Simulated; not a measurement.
The cell is COD entry 2001842, as deposited and not checked against the literature; nothing was relaxed.

BaO2: DFT, PBE, all-electron LAPW, scalar-relativistic.

```yaml
crystal:
  lattice:
    - [-1.9008, 1.9008, 3.3893]
    - [1.9008, -1.9008, 3.3893]
    - [1.9008, 1.9008, -3.3893]
  atoms:
    - { symbol: Ba, position: [0.0, 0.0, 0.0] }
    - { symbol: O, position: [0.3907, 0.3907, 0.0] }
    - { symbol: O, position: [0.6093, 0.6093, 0.0] }
kpoints:
  mp_grid: { grid: [7, 7, 9] }
  band_path:
    path:
      - [0.0, 0.0, 0.0]
      - [0.0, 0.0, 0.5]
      - [0.25, 0.25, 0.25]
      - [0.0, 0.5, 0.0]
      - [0.0, 0.0, 0.0]
      - [0.5, 0.5, -0.5]
      - [0.3286308249, 0.6713691751, -0.3286308249]
      - [-0.3286308249, 0.3286308249, 0.3286308249]
      - [0.0, 0.0, 0.0]
    npoints: 8
scf:
  occupations: { method: fermi_dirac, width: 0.03 }
hamiltonian:
  xc: pbe
  pseudopotentials: { kind: all_electron, lapw: { basis_error: 0.001 } }
output:
  forces: true
  stress: true
  eigenvalues: true
  fatbands: true
  populations: true
  dos: { projected: true, de: 0.2, e_range: [-14, 8] }
```

Output:

```
Warning: crystal.symmetry: narrowed to the stabiliser of the k-point mesh — unitary ops 16 → 4; excluded 12 operations that carry a point of the 7×7×9 mesh (shift [0, 0, 0]) off the mesh (the run samples exactly the mesh kpoints.mp_grid names, as under crystal.symmetry.detect: false, and its converged state has the mesh's symmetry, not the crystal's; ε∞, the Born charges and the force constants of a linear response (`dielectric:` by the response, `phonons.method: dfpt`) are averaged over those of the crystal's operations that the state keeps within a tolerance, where `mesh_tensors`, `unaveraged_element` or `gamma_mean_max_change_ev_ang2` stands beside them; a row that `dielectric.field_direction` solves alone is averaged likewise, with nothing beside; a Γ-centred mesh of equal divisions is mapped onto itself by every operation and keeps the whole group, as does a half-shifted one under kpoints.further_shifts: images)
Ba: projections on atomic orbitals take those of the free atom 1s2 2s2 2p6 3s2 3p6 3d10 4s2 4p6 4d10 5s2 5p6 6s2, of charge +0.00 (hamiltonian.pseudopotentials.projection_atoms)
O: projections on atomic orbitals take those of the free atom 1s2 2s2 2p4, of charge +0.00 (hamiltonian.pseudopotentials.projection_atoms)
LAPW: plane waves up to 12.632 Å⁻¹, error target 1.0e-3 eV per atom; small_component_spin mean_spin; O in spheres of 0.741 Å, 8 of its electrons in bands, Dirac shells []; Ba in spheres of 0.967 Å, 38 of its electrons in bands, Dirac shells []
Engine: dft
Pseudopotentials: kind: all_electron
Pseudopotential: Ba, LAPW, valence charge 38, Koelling and Harmon's equation, gaussian nucleus
Pseudopotential: O, LAPW, valence charge 8, Koelling and Harmon's equation, gaussian nucleus
Functional definition: PBE
  parameter kappa = 0.804
  parameter beta = 0.06672455060314922
  exchange = pbe_x(kappa = kappa, mu = beta*pi^2/3)
  correlation = pbe_c(beta = beta)
Crystal: 3 atoms, lattice volume = 48.983 Å³
Basis set: ecut = 607.9890790677829 eV, 1685 PW (Γ), FFT grids on a1+a3, a2+a3, a3, exchange–correlation at level 2
Bands: 33, of which v1, the nominal top of the filled ones, is band 27 counted from 1 (26 counted from 0)
Symmetry: 4 space group operations
k-points: 128 of 441
Non-local potential: Ba, projectors of the file, none
Non-local potential: O, projectors of the file, none
Initial density: superposition of atomic densities (chi_scale 0.1, normalization cell, long waves kept (reshape's long-wave potential 0.00 eV rms))
Initial wavefunctions: plane waves of lowest kinetic energy (no species holds an atomic orbital)
Functional: x = pbe(κ = 0.804, μ = 0.2195149727645171), c = pbe(β = 0.06672455060314922)
iter 1 solved again at ethr=6.86e-3 eV; its pass at ethr=1.00e-1 eV (dr2=3.70e0 eV) is discarded
SCF iter   1: F=—  HF=-225471.222869 eV  |F-HF|=—  |Δ(HF+E_count)|=         —  Δρ=8.70e-2  dr2=3.70e0  ethr=6.86e-3  ⟨swp⟩=2.0  Hψ=28276  notcnv=0
preconditioner: auto → none  [insulator: Δε(μ)=4.305 eV  Ē_g=17.114 eV  σ=0.030 eV  W_gap=1.00  n_scr=14 (ndim 8)  ℏωp=24.9 eV  f_vac=0.000  D(μ)=0.00/eV (n_scr^D=0)  ε∞_Penn≈3.1]
SCF iter   2: F=—  HF=-225470.054066 eV  |F-HF|=—  |Δ(HF+E_count)|=    1.17e0  Δρ=3.85e-2  dr2=6.52e-1  ethr=6.86e-3  ⟨swp⟩=4.0  Hψ=13718  notcnv=0  defer=10
SCF iter   3: F=—  HF=-225469.753756 eV  |F-HF|=—  |Δ(HF+E_count)|=   3.00e-1  Δρ=1.68e-2  dr2=1.09e-1  ethr=1.21e-3  ⟨swp⟩=3.7  Hψ=13830  notcnv=0
iter 4 solved again at ethr=5.93e-6 eV; its pass at ethr=2.02e-4 eV (dr2=3.20e-3 eV) is discarded
SCF iter   4: F=—  HF=-225469.738652 eV  |F-HF|=—  |Δ(HF+E_count)|=         —  Δρ=3.21e-3  dr2=3.20e-3  ethr=5.93e-6  ⟨swp⟩=2.0  Hψ=22459  notcnv=0
the basis was enlarged: its passes take 163.2 KiB over the memory plan, 1 of 1 planned eigensolver slots
SCF iter   5: F=—  HF=-225469.739783 eV  |F-HF|=—  |Δ(HF+E_count)|=   1.13e-3  Δρ=5.96e-4  dr2=1.23e-4  ethr=5.93e-6  ⟨swp⟩=3.0  Hψ=13393  notcnv=0
SCF iter   6: F=—  HF=-225469.739979 eV  |F-HF|=—  |Δ(HF+E_count)|=   1.96e-4  Δρ=1.05e-4  dr2=8.18e-6  ethr=2.28e-7  ⟨swp⟩=3.0  Hψ=12884  notcnv=0
SCF iter   7: F=-225469.739980 eV  HF=-225469.739980 eV  |F-HF|=9.70e-8  |Δ(HF+E_count)|=   1.81e-6  Δρ=1.06e-5  dr2=6.62e-8  ethr=1.52e-8  ⟨swp⟩=3.0  Hψ=12709  notcnv=0
SCF 1 converged in 7 iterations: F = -225469.739980 eV  dr2 = 6.62e-8
NSCF: frozen V_eff on 65 k-points
SCF converged after 7 iterations
Free energy (F): -225469.739980 eV
Harris-Foulkes:  -225469.739980 eV  (|F-HF|=9.70e-8)
Internal energy: -225469.739980 eV  (E = F + TS)
E sigma→0 (E₀):  -225469.739980 eV
Fermi energy:    12.359124 eV
--- Per-component energies (eV) ---
  E_band       = -11524.780749
  E_kinetic    = 239969.616855
  E_xc         = -5859.981871
  E_electrostatic = -459579.374964  (all electrons and nuclei)
  E_smearing   = -0.000000  (= −TS)
  E_closure    = 0.000000  (closes the sum)
  E_atoms      = -225452.207077  (free atoms, spherical and without spin; not in F)
  Σ components = -225469.739980   (vs F -225469.739980, Δ=0.00e0)
  Basis errors (estimates in eV, not in F): energy 5.8e-4 per atom: plane waves 5.6e-4 (3.5e-4 summed), levels above the bands 1.5e-98, relativity 1.1e-7, radial functions 2.9e-5, core shells 3.6e-7; eigenvalues (radial functions only) 1.5e-5; not estimated: angular momenta, meshes, grids; target (lapw.basis_error) 1.0e-3; muffin-tin radii O 0.741 Å, Ba 0.967 Å
--- Forces (eV/Å), atoms counted from 1 ---
  atom   1  Ba     0.00000000     0.00000000     0.00000000
  atom   2  O      0.00000050     0.00000050    -0.07573527
  atom   3  O     -0.00000050    -0.00000050     0.07573527
  max |Σ_I F_I| component: 0.00e0 eV/Å
--- Stress (GPa, compression-positive) ---
        2.544722       0.000022      -0.000003
        0.000022       2.544722      -0.000003
       -0.000003      -0.000003       3.714499
  P = ⅓ Tr σ = 2.9346 GPa (29.346 kbar)
--- Band table (eV; the first three rows and the last of 128) ---
  k-point 0: bands = ["-744.9377", "-744.9346", "-744.9300", "-744.9300", "-744.9290", "-494.7646", "-494.7645", "-224.5156", "-161.6430", "-161.6430", "-161.6234", "-70.4358", "-70.4275", "-70.4128", "-70.4128", "-70.4126", "-14.9979", "-9.4621", "-3.1922", "0.2993", "0.3066", "0.3066", "4.8892", "7.6653", "7.6653", "10.0250", "10.0250", "14.6158", "15.9542", "16.3297", "18.5638", "18.5669", "18.6439"]
  k-point 1: bands = ["-744.9377", "-744.9346", "-744.9300", "-744.9300", "-744.9290", "-494.7646", "-494.7645", "-224.5156", "-161.6430", "-161.6430", "-161.6234", "-70.4358", "-70.4275", "-70.4128", "-70.4128", "-70.4126", "-14.9459", "-9.5350", "-3.2313", "0.1883", "0.3039", "0.3966", "4.9488", "7.1569", "7.6909", "9.8769", "10.2690", "15.1467", "16.2916", "16.5794", "18.1821", "18.5999", "18.7070"]
  k-point 2: bands = ["-744.9377", "-744.9346", "-744.9300", "-744.9300", "-744.9290", "-494.7646", "-494.7645", "-224.5156", "-161.6430", "-161.6430", "-161.6234", "-70.4357", "-70.4275", "-70.4128", "-70.4128", "-70.4126", "-14.8193", "-9.6712", "-3.3435", "-0.0965", "0.3018", "0.3617", "5.1111", "6.6609", "7.7842", "9.5284", "10.7613", "16.1962", "16.5749", "17.4858", "17.8258", "18.1400", "18.7406"]
  k-point 127: bands = ["-744.9377", "-744.9346", "-744.9300", "-744.9300", "-744.9290", "-494.7646", "-494.7645", "-224.5156", "-161.6430", "-161.6430", "-161.6234", "-70.4358", "-70.4275", "-70.4128", "-70.4128", "-70.4126", "-14.7789", "-9.6360", "-4.2975", "0.0076", "0.0966", "0.9751", "5.8239", "7.4714", "7.5624", "11.1468", "11.1615", "13.8283", "15.5719", "17.6369", "18.2874", "19.5330", "19.6630"]
--- Löwdin populations: 3 sites ---
  site symbol       q [e]
     0     Ba     54.2030
     1      O      8.7332
     2      O      8.7332
  spilling = 0.004591 (of n_electrons = 72.000000)
```

populations.tsv:

```
# site	symbol	l	j	q
# orbitals = lowdin
# n_electrons = 72.000000
# spilling = 0.004591
# projection_atom_Ba: 1s2 2s2 2p6 3s2 3p6 3d10 4s2 4p6 4d10 5s2 5p6 6s2
# projection_atom_O: 1s2 2s2 2p4
0	Ba	0_1S	-	2.000000
0	Ba	0_2S	-	1.999983
0	Ba	0_3S	-	1.999757
0	Ba	0_4S	-	1.997230
0	Ba	0_5S	-	1.951908
0	Ba	0_6S	-	0.303028
0	Ba	1_2P	-	6.000000
0	Ba	1_3P	-	5.999996
0	Ba	1_4P	-	5.999684
0	Ba	1_5P	-	5.951500
0	Ba	2_3D	-	10.000000
0	Ba	2_4D	-	9.999933
1	O	0_1S	-	1.999076
1	O	0_2S	-	1.843364
1	O	1_2P	-	4.890768
2	O	0_1S	-	1.999076
2	O	0_2S	-	1.843364
2	O	1_2P	-	4.890768
```

Timing: the run behind this (3 atoms in its input) took 64 s (wall time) on one thread (processor not recorded). The program was a development build.
